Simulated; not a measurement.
CsS (started from an entry of an open crystallographic database), relaxed with r2SCAN, was run in a PAW code under altered settings. All numbers are computed, without spin polarisation but where a row says otherwise.

```
Cs S
1.0
    -2.60195    3.69987    4.47327
     2.60195   -3.69987    4.47327
     2.60195    3.69987   -4.47327
Cs S
2 2
Direct
  0.76658 0.26658 0.50000
  0.23342 0.73342 0.50000
  0.85713 0.00000 0.85713
  0.14287 0.00000 0.14287
```

The base run's other keys:
```yaml
kpoints:
  mp_grid: { grid: [4, 4, 4] }
hamiltonian:
  xc: hse06
scf:
  occupations: { method: fixed }
  n_extra_bands: 5
```

It takes 13 iterations with 3383 plane waves at 420 eV and 18 k points, and leaves a mean stress of 0.00 GPa. The gap over this mesh is 2.725 eV.

Outcomes, with energy and stress as changes against the base:
```
                                  setting            outcome  ΔF (meV/atom)  Δ mean stress (GPa)  gap on the mesh (eV)  iterations
                scf.exx.ecutfock_ratio: 1          converged            0.0                  0.0                 2.725          13
PBE hybrid, exx coeff 0.35, omega 0.3 1/Å          converged              –                 -0.1                 2.814          14
                        basis.ecutwfc: 80  converged, warned          +5702                 -0.2                 2.899          16
                       basis.ecutwfc: 250  converged, warned            +55                  0.0                 2.734          12
```
A dash marks a value that wasn't obtained or can't be compared. Stress is positive in compression.

- PBE hybrid, exx coeff 0.35, omega 0.3 1/Å. That is 35 % exact exchange, screened with ω = 0.3 1/Å, against HSE06's 25 % screened at 0.208 1/Å. The mean stress moves by -0.1 GPa and the gap on the mesh by +0.089 eV (to 2.814). Totals of different functionals aren't comparable.
- basis.ecutwfc: 80. 285 plane waves in place of 3383. The free energy moves by +5702 meV an atom, the mean stress by -0.2 GPa (single components by up to 0.7) and the gap on the mesh by +0.174 eV (to 2.899). The basis is too small: these are errors of the cutoff. Warned: cutoff below recommended.
- basis.ecutwfc: 250. 1561 plane waves in place of 3383. The free energy moves by +55 meV an atom, the mean stress by 0.0 GPa and the gap on the mesh by +0.009 eV (to 2.734). The basis is too small: these are errors of the cutoff. Warned: cutoff below recommended.

Within 1 meV an atom, 0.1 GPa and 0.005 eV of the base stay: scf.exx.ecutfock_ratio: 1.

The runs are scalar-relativistic, without spin-orbit coupling.

The stress of a hybrid is loosely converged in these runs.

The meshes of the hybrids are coarse, so their gaps aren't converged to the digits shown.

Cost: 5 timed runs behind this (inputs of 4 atoms) took 6.7 to 42 s of wall time each (median 36 s), on 4 threads (processor not recorded). For example: HSE06 single point, 42 s. Launch command: `dft run input.yaml --threads 4 --pin off --max-ram 3686MiB --backend cpu --events-out ev --progress --plain --runs-dir out`. The program was a development build.
